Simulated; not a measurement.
# K2SnHgTe4 (I-42m): the band gap by level of theory

All numbers come from an electronic-structure code. Non-magnetic throughout; all numbers are computed.

Structure: K2SnHgTe4 (I-42m) from a database of computed structures, at its r2SCAN minimum. It is tetragonal, I-42m (No. 121); a = 8.707 Å, c = 7.420 Å in the conventional setting, 35.16 Å³ an atom. K has 8 Te at 3.67–3.76 Å and 2 K at 3.71 Å; Sn has 4 Te at 2.78 Å; Hg has 4 Te at 2.90 Å; Te has 1 Sn at 2.78 Å and 1 Hg at 2.90 Å and 4 K at 3.67–3.76 Å.

```
K Sn Hg Te
1.0
    -4.35350    4.35350    3.71016
     4.35350   -4.35350    3.71016
     4.35350    4.35350   -3.71016
K Sn Hg Te
2 1 1 4
Direct
  0.50000 0.00000 0.50000
  0.00000 0.50000 0.50000
  0.00000 0.00000 0.00000
  0.50000 0.50000 0.00000
  0.58759 0.93744 0.00000
  0.93744 0.58759 0.00000
  0.06256 0.06256 0.65015
  0.41241 0.41241 0.34985
```

On this one geometry the levels give:
```
  level  k mesh  gap (eV)      kind           edges  least direct gap (eV)       rough cost
    PBE   4×4×4      0.52  indirect  Γ–X (0.40) → M                   0.77  90 core-seconds
PBE+SOC   4×4×4      0.41  indirect           Γ → M                   0.72   5 core-minutes
 r2SCAN   4×4×4      0.77  indirect  Γ–X (0.44) → M                   1.03  60 core-seconds
  HSE06   4×4×4      1.18  indirect  Γ–X (0.44) → M                   1.47  20 core-minutes
   PBE0   4×4×4      1.82  indirect  Γ–X (0.44) → M                   2.11  22 core-minutes
```
PBE, PBE+SOC: smearing of 0.02 eV; the others have fixed occupations.
Wave cutoffs: 420 eV, 500 eV (r2SCAN).
Points off the special ones are mesh points or PBE's searched band edges, reused at the other levels.
Costs come from shared machines and give only the order; PBE's includes the band path. The runs had 4 threads of Arm Neoverse V2, with other jobs on the host.

With HSE06 the valence top lies at Γ–X (0.44 of the way from Γ) and the conduction bottom at M, 1.18 eV higher; the smallest vertical gap, at M, is 1.47 eV. Spin-orbit coupling changes the PBE gap by -0.110 eV, to 0.41 eV.

r2SCAN covers 38 % of the step from PBE to HSE06. Spin-orbit coupling moves PBE's least or direct gap by up to 0.110 eV, so it has to be included where a tenth of an eV counts. Among these functionals the gap stays indirect.

Only the levels marked +SOC include spin-orbit coupling.
